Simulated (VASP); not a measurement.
# CsBr (Fm-3m) in VASP: notebook

The runs below take CsBr through single point, with PBE.

Everything below comes from runs of VASP 6.6.1. Logs are shortened: lines on timing, memory, paths and dates and some standing lists are left out, and cuts for length are marked.

**1. Starting point**

Symmetry: Fm-3m, No. 225, cubic system. Conventional cell: a = 7.322 Å, b = 7.322 Å, c = 7.322 Å, α = 90.00°, β = 90.00°, γ = 90.00°. Cs (site symmetry m-3m) has 6 Br at 3.66 Å as nearest neighbours. Around Br (site symmetry m-3m) lie 6 Cs at 3.66 Å.

The cell comes from a database or a generator and needn't be the stable form of this composition.

**2. Single point, PBE**

Input file INCAR:

```
PREC = Accurate ; ENCUT = 450
EDIFF = 1E-6 ; ISMEAR = 0
SIGMA = 0.02 ; LREAL = False
LASPH = True ; NELM = 100
ALGO = Fast ; ISIF = 2
LWAVE = False ; LCHARG = False
GGA = PE
```

Input file KPOINTS:

```
regular mesh
0
Gamma
  4 4 4
```

Input file POSCAR:

```
CsBr
1.0
    0.0000000000      3.6610350593      3.6610350593
    3.6610350593      0.0000000000      3.6610350593
    3.6610350593      3.6610350593      0.0000000000
Cs Br
1 1
Direct
    0.0000000000      0.0000000000      0.0000000000
    0.5000000000      0.5000000000      0.5000000000
```

Potentials or basis: VASP PAW PBE potentials, release 64 (Cs_sv_GW, Br_GW).

Started as:

```sh
$ cat potpaw_PBE.64/Cs_sv_GW/POTCAR potpaw_PBE.64/Br_GW/POTCAR > POTCAR
$ mpirun -np 1 vasp_std > vasp.out
```

OUTCAR:

```text
PREC = Accurate
   ENCUT = 450
   EDIFF = 1E-6
   ISMEAR = 0
   LREAL = False
   LASPH = True
   NELM = 100
   ISIF = 2
   GGA = PE

 ion  position               nearest neighbor table
   1  0.000  0.000  0.000-
   2  0.500  0.500  0.500-

  LATTYP: Found a face centered cubic cell.
 ALAT       =     7.3220701186

  Lattice vectors:

 A1 = (   0.0000000000,   3.6610350593,   3.6610350593)
 A2 = (   3.6610350593,   0.0000000000,   3.6610350593)
 A3 = (   3.6610350593,   3.6610350593,   0.0000000000)

Analysis of symmetry for initial positions (statically):
=====================================================================
 Subroutine PRICEL returns:
 Original cell was already a primitive cell.

 Routine SETGRP: Setting up the symmetry group for a
 face centered cubic supercell.

 Subroutine GETGRP returns: Found 48 space group operations
 (whereof 48 operations were pure point group operations)
 out of a pool of 48 trial point group operations.

The static configuration has the point symmetry O_h .

Analysis of symmetry for dynamics (positions and initial velocities):
=====================================================================
 Subroutine PRICEL returns:
 Original cell was already a primitive cell.

 Routine SETGRP: Setting up the symmetry group for a
 face centered cubic supercell.

 Subroutine GETGRP returns: Found 48 space group operations
 (whereof 48 operations were pure point group operations)
 out of a pool of 48 trial point group operations.

The dynamic configuration has the point symmetry O_h .

 Subroutine INISYM returns: Found 48 space group operations
 (whereof 48 operations are pure point group operations),
 and found     1 'primitive' translations

----------------------------------------------------------------------------------------

                                     Primitive cell

  volume of cell :      98.1390

  direct lattice vectors                    reciprocal lattice vectors
     0.000000000  3.661035059  3.661035059    -0.136573398  0.136573398  0.136573398
     3.661035059  0.000000000  3.661035059     0.136573398 -0.136573398  0.136573398
     3.661035059  3.661035059  0.000000000     0.136573398  0.136573398 -0.136573398

  length of vectors
     5.177485433  5.177485433  5.177485433     0.236552065  0.236552065  0.236552065

  position of ions in fractional coordinates (direct lattice)
     0.000000000  0.000000000  0.000000000
     0.500000000  0.500000000  0.500000000

  ion indices of the primitive-cell ions
   primitive index   ion index
                 1           1
                 2           2

----------------------------------------------------------------------------------------

 KPOINTS: regular mesh

Automatic generation of k-mesh.
 Grid dimensions read from file:
 generate k-points for:    4    4    4

 Generating k-lattice:

  Cartesian coordinates                     Fractional coordinates (reciprocal lattice)
    -0.034143350  0.034143350  0.034143350     0.250000000  0.000000000  0.000000000
     0.034143350 -0.034143350  0.034143350     0.000000000  0.250000000  0.000000000
     0.034143350  0.034143350 -0.034143350     0.000000000  0.000000000  0.250000000

  Length of vectors
     0.059138016  0.059138016  0.059138016

  Shift w.r.t. Gamma in fractional coordinates (k-lattice)
     0.000000000  0.000000000  0.000000000

 Subroutine IBZKPT returns following result:
 ===========================================

 Found      8 irreducible k-points:

 Following reciprocal coordinates:
            Coordinates               Weight
  0.000000  0.000000  0.000000      1.000000
  0.250000  0.000000  0.000000      8.000000
  0.500000  0.000000  0.000000      4.000000
  0.250000  0.250000  0.000000      6.000000
  0.500000  0.250000  0.000000     24.000000
 -0.250000  0.250000  0.000000     12.000000
  0.500000  0.500000  0.000000      3.000000
 -0.250000  0.500000  0.250000      6.000000
   k-points           NKPTS =      8   k-points in BZ     NKDIM =      8   number of bands    NBANDS=     12
   number of dos      NEDOS =    301   number of ions     NIONS =      2
   total plane-waves  NPLWV =  46656
   dimension x,y,z NGX =    36 NGY =   36 NGZ =   36
   dimension x,y,z NGXF=    72 NGYF=   72 NGZF=   72
   ions per type =               1   1
   NGX,Y,Z   is equivalent  to a cutoff of  11.56, 11.56, 11.56 a.u.
   NGXF,Y,Z  is equivalent  to a cutoff of  23.12, 23.12, 23.12 a.u.
 SYSTEM =  unknown system
   PREC   = accura    normal or accurate (medium, high low for compatibility)
   ISTART =      0    job   : 0-new  1-cont  2-samecut
   ICHARG =      2    charge: 1-file 2-atom 10-const
   ISPIN  =      1    spin polarized calculation?
   LNONCOLLINEAR =      F non collinear calculations
   LSORBIT =      F    spin-orbit coupling
   LASPH  =      T    aspherical Exc in radial PAW
   ENCUT  =  450.0 eV  33.07 Ry    5.75 a.u.   8.96  8.96  8.96*2*pi/ulx,y,z
   NELM   =    100;   NELMIN=  2; NELMDL= -5     # of ELM steps
   EDIFF  = 0.1E-05   stopping-criterion for ELM
   LREAL  =      F    real-space projection
   EDIFFG = 0.1E-04   stopping-criterion for IOM
   NSW    =      0    number of steps for IOM
   IBRION =     -1    ionic relax: 0-MD 1-quasi-New 2-CG
   NFREE  =      0    steps in history (QN), initial steepest desc. (CG)
   ISIF   =      2    stress and relaxation
   ISYM   =      2    0-nonsym 1-usesym 2-fastsym
   POTIM  = 0.5000    time-step for ionic-motion
   TEBEG  =    0.0;   TEEND  =   0.0 temperature during run
   PSTRESS=    0.0 pullay stress
   NELECT =      16.0000    total number of electrons
   NUPDOWN=      -1.0000    fix difference up-down
   EMIN   =  10.00;   EMAX   =-10.00  energy-range for DOS
   EFERMI =   0.00;   METHOD = LEGACY
   ISMEAR =     0;   SIGMA  =   0.02  broadening in eV -4-tet -1-fermi 0-gaus
   EFERMI_NEDOS =   21; number of points for ismear=-14 and -15
   IALGO  =     68    algorithm
   IMIX   =      4    mixing-type and parameters
     AMIX     =   0.40;   BMIX     =  1.00
     AMIX_MAG =   1.60;   BMIX_MAG =  1.00
  volume/ion in A,a.u.               =      49.07       331.14
  Fermi-wavevector in a.u.,A,eV,Ry     =   0.894336  1.690051 10.882453  0.799838
  Thomas-Fermi vector in A             =   2.016529
   LORBIT       =      0    0 simple, 1 ext, 2 COOP (PROOUT), +10 PAW based schemes
   GGA     = PE    functional components
   LHFCALC =     F    Hartree Fock is set to
   AEXX    =    0.0000 exact exchange contribution
   IVDW    =     0    specifies the selected vdW correction
   LEPSILON=     F    determine dielectric tensor
   LRPA    =     F    only Hartree local field effects (RPA)
 non-spin polarized calculation
 RMM-DIIS sequential band-by-band and
 Gauss-broadening in eV      SIGMA  =   0.02
  energy-cutoff  :      450.00
  volume of cell :       98.14
 maximum number of plane-waves:      2148
   NGX = 17   NGY = 17   NGZ = 17

 number of electron      15.9999998 magnetization

 Free energy of the ion-electron system (eV)
  ---------------------------------------------------
  ext. energy  EPLUGINS =         0.00000000
  ---------------------------------------------------
  free energy    TOTEN  =        -7.78323104 eV

  energy without entropy =       -7.78323104  energy(sigma->0) =       -7.78323104

 E-fermi :  -0.8242     XC(G=0):  -6.9916

 val. band max:       -0.9702215486   @ k =   0.0000   0.0000   0.0000
 cond. band min:       3.3672185655   @ k =   0.0000   0.0000   0.0000
 fundamental gap:      4.3374401141
 Fermi energy:        -0.8242391017

 k-point     1 :       0.0000    0.0000    0.0000
  band No.  band energies     occupation
      1     -20.3323      2.00000
      2     -12.9952      2.00000
      3      -7.0981      2.00000
      4      -7.0981      2.00000
      5      -7.0981      2.00000
      6      -0.9702      2.00000
      7      -0.9702      2.00000
      8      -0.9702      2.00000
      9       3.3672      0.00000
     10       5.5056      0.00000
     11       5.5056      0.00000
     12       5.5056      0.00000

 k-point     2 :       0.2500    0.0000    0.0000
  band No.  band energies     occupation
      1     -20.3227      2.00000
      2     -13.0132      2.00000
      3      -7.1277      2.00000
      4      -7.1019      2.00000
      5      -7.1019      2.00000
      6      -1.3545      2.00000
      7      -1.1453      2.00000
      8      -1.1453      2.00000
      9       4.5223      0.00000
     10       5.4339      0.00000
     11       6.1174      0.00000
     12       6.1174      0.00000

 k-point     3 :       0.5000    0.0000    0.0000
  band No.  band energies     occupation
      1     -20.3130      2.00000
      2     -13.0312      2.00000
      3      -7.1575      2.00000
      4      -7.1054      2.00000
      5      -7.1054      2.00000
      6      -1.6571      2.00000
      7      -1.3058      2.00000
      8      -1.3058      2.00000
      9       5.7476      0.00000
     10       5.9176      0.00000
     11       7.1944      0.00000
     12       7.1944      0.00000

 k-point     4 :       0.2500    0.2500    0.0000
  band No.  band energies     occupation
      1     -20.3199      2.00000
      2     -13.0057      2.00000
      3      -7.1547      2.00000
      4      -7.1547      2.00000
      5      -7.1409      2.00000
      6      -1.4121      2.00000
      7      -1.0014      2.00000
      8      -1.0014      2.00000
      9       4.4935      0.00000
     10       4.6617      0.00000
     11       6.6675      0.00000
     12       6.7580      0.00000

 k-point     5 :       0.5000    0.2500    0.0000
  band No.  band energies     occupation
      1     -20.3107      2.00000
      2     -13.0101      2.00000
      3      -7.2578      2.00000
      4      -7.1762      2.00000
      5      -7.1595      2.00000
      6      -1.3504      2.00000
      7      -1.1816      2.00000
      8      -1.1534      2.00000
      9       4.9102      0.00000
     10       5.8442      0.00000
     11       7.0096      0.00000
     12       7.5070      0.00000

 k-point     6 :      -0.2500    0.2500    0.0000
  band No.  band energies     occupation
      1     -20.3135      2.00000
      2     -13.0176      2.00000
      3      -7.2265      2.00000
      4      -7.1419      2.00000
      5      -7.1066      2.00000
      6      -1.5231      2.00000
      7      -1.2881      2.00000
      8      -1.0538      2.00000
      9       5.3861      0.00000
     10       5.5024      0.00000
     11       6.6295      0.00000
     12       6.7376      0.00000

 k-point     7 :       0.5000    0.5000    0.0000
  band No.  band energies     occupation
      1     -20.3084      2.00000
      2     -12.9888      2.00000
      3      -7.3826      2.00000
      4      -7.2117      2.00000
      5      -7.2117      2.00000
      6      -1.0884      2.00000
      7      -0.9989      2.00000
      8      -0.9989      2.00000
      9       4.1334      0.00000
     10       5.6934      0.00000
     11       7.1673      0.00000
     12       7.5979      0.00000

 k-point     8 :      -0.2500    0.5000    0.2500
  band No.  band energies     occupation
      1     -20.3079      2.00000
      2     -13.0023      2.00000
      3      -7.2979      2.00000
      4      -7.2979      2.00000
      5      -7.1106      2.00000
      6      -1.3647      2.00000
      7      -1.0665      2.00000
      8      -1.0665      2.00000
      9       5.4215      0.00000
     10       5.4215      0.00000
     11       6.4236      0.00000
     12       7.1868      0.00000

------------------------ aborting loop because EDIFF is reached ----------------------------------------

  FORCE on cell =-STRESS in cart. coord.  units (eV):
  Direction    XX          YY          ZZ          XY          YZ          ZX
  --------------------------------------------------------------------------------------
  -------------------------------------------------------------------------------------
  Total        0.1849447      0.1849447      0.1849447      0.0000000     -0.0000000     -0.0000000
  in kB        3.0193324      3.0193324      3.0193324      0.0000000     -0.0000000     -0.0000000
  external PRESSURE =       3.0193324 kB  Pullay stress =       0.0000000 kB

 VOLUME and BASIS-vectors are now :
 -----------------------------------------------------------------------------
  energy-cutoff  :      450.00
  volume of cell :       98.14
      direct lattice vectors                 reciprocal lattice vectors
     0.000000000  3.661035059  3.661035059    -0.136573398  0.136573398  0.136573398
     3.661035059  0.000000000  3.661035059     0.136573398 -0.136573398  0.136573398
     3.661035059  3.661035059  0.000000000     0.136573398  0.136573398 -0.136573398

 POSITION                                       TOTAL-FORCE (eV/Angst)
 -----------------------------------------------------------------------------------
      0.00000      0.00000      0.00000         0.000000      0.000000      0.000000
      3.66104      3.66104      3.66104        -0.000000     -0.000000     -0.000000
 -----------------------------------------------------------------------------------
    total drift:                                0.000000      0.000000      0.000000

  FREE ENERGIE OF THE ION-ELECTRON SYSTEM (eV)
  ---------------------------------------------------
  free  energy   TOTEN  =        -7.7832310433 eV

  energy  without entropy=       -7.7832310433  energy(sigma->0) =       -7.78323104
```

Wall time 25 s (1 thread of AMD EPYC 7R13 (Zen 3), shared host); peak memory 0.17 GiB.

What came out:

```yaml
Free_energy: -7.7832 eV
Pressure: 0.3 GPa
Band_gap_on_the_k_mesh: 4.34 eV, direct
```

Levels at points of the mesh, in eV from the valence-band top:
| k point | band 4 | band 5 | band 6 | band 7 | band 8 | band 9 | band 10 | band 11 | band 12 |
| --- | --- | --- | --- | --- | --- | --- | --- | --- | --- |
| (0.00, 0.00, 0.00) | -6.13 | -6.13 | 0.00 | 0.00 | 0.00 | 4.34 | 6.48 | 6.48 | 6.48 |
| (0.50, 0.00, 0.00) | -6.14 | -6.14 | -0.69 | -0.34 | -0.34 | 6.72 | 6.89 | 8.16 | 8.16 |
| (0.50, 0.50, 0.00) | -6.24 | -6.24 | -0.12 | -0.03 | -0.03 | 5.10 | 6.66 | 8.14 | 8.57 |

Caveat: spin-orbit coupling is left out, which moves the levels of the heavy elements. PBE gaps usually lie below the measured ones, often by a third to a half.

**3. Single point, PBE**

Input file INCAR:

```
SYSTEM = CsBr
PREC     = Accurate       ! precision mode
ENCUT    = 450            ! plane-wave cutoff, eV
EDIFF    = 1E-6           ! SCF threshold, eV
ISMEAR   = 0              ! smearing method
SIGMA    = 0.02           ! smearing width, eV
LREAL    = .False.        ! projectors in reciprocal space
LASPH    = .True.         ! aspherical terms in the spheres
NELM     = 100            ! most SCF steps
ALGO     = Normal         ! electronic algorithm
ISIF     = 2              ! what is computed and relaxed
LWAVE    = .False.        ! write WAVECAR
LCHARG   = .False.        ! write CHGCAR
GGA      = PE             ! functional
NBANDS   = 15             ! bands
```

Input file KPOINTS:

```
Automatic mesh
0
Gamma
  3 3 3
  0 0 0
```

POSCAR is that of step 2.

Potentials or basis: VASP PAW PBE potentials, release 64 (Cs_sv_GW, Br_GW).

Started as:

```sh
$ cat potpaw_PBE.64/Cs_sv_GW/POTCAR potpaw_PBE.64/Br_GW/POTCAR > POTCAR
$ mpirun -np 1 vasp_std > vasp.out
```

It took 6.4 s on 1 thread of Intel Xeon Platinum 8488C (Sapphire Rapids), shared host; peak memory 0.2 GiB.

It converged, with:

```
Free energy            : -7.7818 eV
Pressure               : 0.3 GPa
Band gap on the k mesh : 4.33 eV, direct
```

Levels at points of the mesh, in eV from the valence-band top:
```csv
k point,band 4,band 5,band 6,band 7,band 8,band 9,band 10,band 11,band 12,band 13
"(0.00, 0.00, 0.00)",-6.13,-6.13,0.00,0.00,0.00,4.33,6.47,6.47,6.47,7.23
```

Caveat: the k mesh is coarse (spacing up to 0.50 Å⁻¹), so the values aren't converged; spin-orbit coupling is left out, which moves the levels of the heavy elements.

**4. Single point, PBE**

Input file INCAR:

```
PREC = Accurate
ENCUT = 520
EDIFF = 1E-7
ISMEAR = 0
SIGMA = 0.05
LREAL = F
LASPH = T
NELM = 60
ALGO = Normal
ISIF = 2
LWAVE = F
LCHARG = F
GGA = PE
NBANDS = 15
```

Input file KPOINTS:

```
regular mesh
0
Gamma
  6 6 6
```

POSCAR is that of step 3.

Potentials or basis: VASP PAW PBE potentials, release 64 (Cs_sv, Br).

Started as:

```sh
$ cat potpaw_PBE.64/Cs_sv/POTCAR potpaw_PBE.64/Br/POTCAR > POTCAR
$ mpirun -np 1 vasp_std > vasp.out
```

Run time: 17 s. Hardware: 1 thread of AMD EPYC 9R45 (Zen 5), shared host; peak memory 0.21 GiB.

The run converged. Its results:

```
Free energy            : -6.1018 eV
Pressure               : 0.3 GPa
Band gap on the k mesh : 4.33 eV, direct
```

Levels at points of the mesh, in eV from the valence-band top:
```tsv
k point	band 4	band 5	band 6	band 7	band 8	band 9	band 10	band 11	band 12	band 13
(0.00, 0.00, 0.00)	-6.15	-6.15	0.00	0.00	0.00	4.33	6.46	6.46	6.46	7.23
(0.50, 0.00, 0.00)	-6.15	-6.15	-0.69	-0.34	-0.34	6.71	6.90	8.15	8.15	9.78
(0.50, 0.50, 0.00)	-6.26	-6.26	-0.12	-0.03	-0.03	5.09	6.66	8.12	8.61	8.64
```

Caveat: spin-orbit coupling is left out, which moves the levels of the heavy elements.

**5. Summary**

```tsv
potentials or basis	k mesh	cutoff (eV)	smearing	mesh quality	gap on the mesh (eV)	pressure (GPa)
VASP PAW PBE potentials, release 64 (Cs_sv_GW, Br_GW)	4 × 4 × 4	450	gaussian 0.02 eV	not flagged	4.34	0.3
VASP PAW PBE potentials, release 64 (Cs_sv_GW, Br_GW)	3 × 3 × 3	450	gaussian 0.02 eV	coarse	4.33	0.3
VASP PAW PBE potentials, release 64 (Cs_sv, Br)	6 × 6 × 6	520	gaussian 0.05 eV	not flagged	4.33	0.3
```

Alike in all rows: task single point; level PBE; no spin polarisation; cell as given.

Caveats: some runs use coarse meshes; spin-orbit coupling is left out, which moves the levels of the heavy elements.

Total energies depend on the potentials used, so only differences within one code and one set of settings carry meaning.
